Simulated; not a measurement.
Sn2Ir (Fm-3m): electronic heat capacity and spin susceptibility from the density of states

Level of theory: DFT r2SCAN, scalar-relativistic, plane waves, PAW.

Settings: cutoff 500 eV, Γ-centred mesh 12×12×12 on the computed 3-atom cell, Gaussian smearing of 0.10 eV; no spin polarisation.

Relaxed cell: Fm-3m, a = 6.365 Å, b = 6.365 Å, c = 6.365 Å, α = 90.00°, β = 90.00°, γ = 90.00°, 3 atoms in the primitive cell. Whether it is the stable form of this composition wasn't checked.

The density of states at the Fermi level is 1.246 states/eV in the cell of 3 atoms (1 formula unit; both spins, tetrahedra on a 18×18×18 mesh). Averaged over bins of 0.1 eV the density runs from 1.0 to 1.5 states/eV within 0.2 eV of the Fermi level, so the figure hangs on the exact place of that level.

Task: What Sommerfeld coefficient and Pauli susceptibility does this give?

Result: Per formula unit N(E_F) = 1.246 states/eV. γ = (π²/3) k_B² N(E_F) N_A = 2.357 mJ/(mol K²) per state/eV, so γ = 2.9 mJ/(mol K²), a mole of formula units. χ_P = μ_B² N(E_F) N_A = 3.23×10⁻⁵ emu/mol per state/eV gives 4.0×10⁻⁵ emu/mol. This is the bare band result: a measured γ of the same phase is as a rule larger by a factor 1 + λ from phonons and spin fluctuations, the spin part of χ is larger by the Stoner factor, and a measured χ also holds orbital and core terms. N(E_F) at one energy is sensitive to the mesh where the density of states has sharp peaks.

Spin-orbit coupling is left out, which matters for the bands of heavy elements.

Cost: 1 run of about 1.3 core-minutes, on Arm Neoverse V1 (shared hosts).